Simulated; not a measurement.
# Energy against total moment in CrTe

System: CrTe, an experimental structure (space group P6_3/mmc); the cell holds 4 atoms. The computed pressure is over 10 GPa in size, so the cell is far from the computed equilibrium volume (the chosen U may not suit it). Source: COD entry 1525990; it may be a high-temperature, high-pressure or metastable form.

```xyz
4
Lattice="3.7900 0.0000 0.0000 -1.8950 3.2822 0.0000 0.0000 0.0000 5.8000" Properties=species:S:1:pos:R:3 pbc="T T T"
Cr    0.0000    0.0000    0.0000
Cr    0.0000    0.0000    2.9000
Te    0.0000    2.1882    1.4500
Te    1.8950    1.0941    4.3500
```

Site labels below count the atoms in this order, from 1.

These are results of DFT, PBE+U, PAW, plane waves, scalar-relativistic, not measurements.

* Hubbard term (Dudarev form): U − J = 4.2 eV on Cr d, on Löwdin-orthonormalised all-electron atomic orbitals
* Plane-wave cutoff: 420 eV
* k-point mesh: 7×7×4 (Γ-centred)
* Occupations: Fermi–Dirac smearing, 0.05 eV
* Valence electrons: 60

The total moment includes the space between the atomic spheres.

A static U favours moments and orbital order; the result depends on U and need not be the measured state.

For a metal this mesh leaves errors of several meV/atom.

Each run fixes N↑ − N↓ and starts with that moment spread in parallel over the Cr atoms; no search for lower states follows. Energies are free energies per cell above the lowest run, the runs with a free moment included. Each row is one local solution, which need not be the lowest state at that M. The run at M = 0 starts without moments and gives the spin-unpolarised solution; a state with cancelling moments wasn't tried, and may lie lower. The program warns that the SCF threshold is loose for stress, so pressures can be off by 0.1 GPa or more.

The run at M = 5.33 μB took 5.5 s on 2 threads of Arm Neoverse V2 (shared host), peak memory 0.46 GiB.

```tsv
fixed M (μB/cell)	F − F(lowest) (meV/cell)	moments of Cr1 Cr2 Te3 Te4 (μB)	absolute moment (μB)	pressure (GPa)
0.00	4603	0.00 0.00 0.00 0.00	0.00	19.3
1.33	4022	0.56 0.56 0.02 0.02	3.01	19.4
2.67	3258	1.15 1.15 -0.02 -0.02	3.26	22.4
4.00	2460	2.07 2.07 -0.21 -0.21	5.38	23.6
5.33	1575	2.74 2.74 -0.21 -0.21	6.59	23.4
6.66	640	3.31 3.31 -0.20 -0.20	7.84	29.0
8.00	0	3.73 3.73 -0.15 -0.15	8.78	39.2
9.33	1500	3.91 3.91 0.08 0.08	9.35	45.4
10.66	3713	4.07 4.07 0.31 0.31	10.66	53.1
```

The lowest fixed-moment run is the one at M = 8.00 μB (0 meV). With the constraint released: “parallel moments, free total moment [Cr1 3.00, Cr2 3.00 μB]” ends at 8.00 μB, 0 meV; “parallel moments scaled by 0.1, free total moment [Cr1 0.30, Cr2 0.30 μB]” ends at 8.00 μB, 0 meV. No free run was started from opposed moments. At M = 1.33 μB the absolute moment far exceeds M, as opposite spins partly cancel within or between atoms, so the M = 0 row needn't join the others. The run at M = 1.33 μB reads as a possible saddle point, so a lower state may exist there.
